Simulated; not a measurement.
## Density of states of KGdS2

Space group R-3m:H (No. 166). a = 4.071 Å, b = 4.071 Å, c = 21.901 Å, α = 90.00°, β = 90.00°, γ = 120.00°
```json
{"atom": "K", "site": "3a", "symmetry": "-3m", "x": "0.0000", "y": "0.0000", "z": "0.0000"}
{"atom": "Gd", "site": "3b", "symmetry": "-3m", "x": "0.3333", "y": "0.6667", "z": "0.1667"}
{"atom": "S", "site": "6c", "symmetry": "3m", "x": "0.0000", "y": "0.0000", "z": "0.2350"}
```

The runs use the primitive cell with vectors (2.036, 1.175, 7.300), (-2.036, 1.175, 7.300), (0.000, -2.351, 7.300) Å, to which the k mesh refers.

The cell is a measured one (Crystallography Open Database entry 2105801); the temperature and pressure of the measurement aren't taken into account, and nothing was relaxed.

Where the f shell is localised, expect the real compound to differ from this run without U.

The magnetic state is the one reached from the start moments; no search over orders was made, so it needn't be the ground state.

Spin–orbit coupling is left out, though it moves levels of the heavy atoms by tenths of an eV or more.

The calculation used DFT, PBE, all-electron LAPW, scalar-relativistic.

Settings: a Γ-centred 12×12×12 k mesh, Fermi–Dirac smearing of 0.03 eV, basis error target 1 meV/atom, spin-polarised from start moments Gd2 7 μB, ending with a cell moment of 7.00 μB.

States per eV and cell, averaged over 0.4 eV, from -3.4 to 3.6 eV, with energies (bin centres) from the valence-band top; empty bins are left out. The partial columns, the largest 5 alone, are projections on Löwdin-orthogonalised atomic shells (those that the program's projection atoms carry: the occupied ones and, for some elements, an empty d or f shell; other empty shells have no column), summed over atoms of an element and both spins. Weights on diffuse s and p shells depend on that basis and aren't pure angular character.

```json
{"E (eV)": "-3.3", "spin-up": "17.53", "spin-down": "0.00", "Gd 4f": "17.08", "S 3p": "0.36", "Gd 5d": "0.04", "Gd 6s": "0.03", "K 4s": "0.01"}
{"E (eV)": "-2.9", "spin-up": "0.89", "spin-down": "0.67", "Gd 4f": "0.06", "S 3p": "1.00", "Gd 5d": "0.26", "Gd 6s": "0.15", "K 4s": "0.03"}
{"E (eV)": "-2.5", "spin-up": "1.67", "spin-down": "1.83", "Gd 4f": "0.10", "S 3p": "2.43", "Gd 5d": "0.47", "Gd 6s": "0.30", "K 4s": "0.07"}
{"E (eV)": "-2.1", "spin-up": "2.44", "spin-down": "2.20", "Gd 4f": "0.03", "S 3p": "3.58", "Gd 5d": "0.69", "Gd 6s": "0.05", "K 4s": "0.14"}
{"E (eV)": "-1.7", "spin-up": "3.51", "spin-down": "2.88", "Gd 4f": "0.07", "S 3p": "4.84", "Gd 5d": "1.27", "Gd 6s": "0.04", "K 4s": "0.05"}
{"E (eV)": "-1.3", "spin-up": "1.91", "spin-down": "3.11", "Gd 4f": "0.09", "S 3p": "4.10", "Gd 5d": "0.62", "Gd 6s": "0.03", "K 4s": "0.02"}
{"E (eV)": "-0.9", "spin-up": "2.49", "spin-down": "3.19", "Gd 4f": "0.20", "S 3p": "5.03", "Gd 5d": "0.22", "Gd 6s": "0.02", "K 4s": "0.04"}
{"E (eV)": "-0.5", "spin-up": "1.79", "spin-down": "1.12", "Gd 4f": "0.13", "S 3p": "2.61", "Gd 5d": "0.08", "Gd 6s": "0.00", "K 4s": "0.02"}
{"E (eV)": "-0.1", "spin-up": "0.27", "spin-down": "0.00", "Gd 4f": "0.01", "S 3p": "0.25", "Gd 5d": "0.01", "Gd 6s": "0.00", "K 4s": "0.00"}
{"E (eV)": "1.9", "spin-up": "0.00", "spin-down": "17.07", "Gd 4f": "16.51", "S 3p": "0.20", "Gd 5d": "0.19", "Gd 6s": "0.00", "K 4s": "0.01"}
{"E (eV)": "2.3", "spin-up": "0.37", "spin-down": "0.43", "Gd 4f": "0.39", "S 3p": "0.07", "Gd 5d": "0.28", "Gd 6s": "0.01", "K 4s": "0.01"}
{"E (eV)": "2.7", "spin-up": "0.81", "spin-down": "0.24", "Gd 4f": "0.01", "S 3p": "0.11", "Gd 5d": "0.77", "Gd 6s": "0.03", "K 4s": "0.03"}
{"E (eV)": "3.1", "spin-up": "1.14", "spin-down": "0.64", "Gd 4f": "0.03", "S 3p": "0.18", "Gd 5d": "1.33", "Gd 6s": "0.04", "K 4s": "0.05"}
{"E (eV)": "3.5", "spin-up": "0.91", "spin-down": "0.95", "Gd 4f": "0.04", "S 3p": "0.17", "Gd 5d": "1.38", "Gd 6s": "0.04", "K 4s": "0.06"}
```

Question: Which of the resolved shells contributes most in the top eV of the valence band?

Answer: S 3p, with 89 % of all states there; Gd 4f follows with 4 %.

Question: Where is the centre of the filled Gd 4f states between -13 eV and the top of the filled states?

Answer: -3.32 eV from the valence-band top.

Timing: the run behind this (4 atoms in its input) took 6.3 min (wall time) on one thread (processor not recorded). The program was a development build.
